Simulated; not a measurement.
**Electric field gradients in ZnPt$_{3}$**

Theory: DFT PBEsol, scalar-relativistic, plane waves, PAW. Plane waves to 420 eV; Γ-centred k mesh 12×12×12; Fermi-Dirac smearing of 0.15 eV. No spin polarisation.

Equilibrium structure at this level:
```yaml
crystal:
  lattice:
    - [3.87727, 0.00000, 0.00000]
    - [0.00000, 3.87727, 0.00000]
    - [0.00000, 0.00000, 3.87727]
  atoms:
    - { symbol: Zn, position: [0.00000, 0.00000, 0.00000] }
    - { symbol: Pt, position: [0.00000, 0.50000, 0.50000] }
    - { symbol: Pt, position: [0.50000, 0.00000, 0.50000] }
    - { symbol: Pt, position: [0.50000, 0.50000, 0.00000] }
```

In a metal these results depend on the k mesh and the smearing. Spin–orbit coupling is left out, which matters for gradients at heavy nuclei.

Question: Give V_zz (10²¹ V/m²) and the asymmetry η at each distinct site.

Answer:
```
       atom V_zz                 η
Zn (atom 1)  0.000  zero by symmetry
Pt (atom 2)  -8.84              0.00
```

Cost: 1 run of about 0.29 core-minutes, on Arm Neoverse N1 (shared hosts).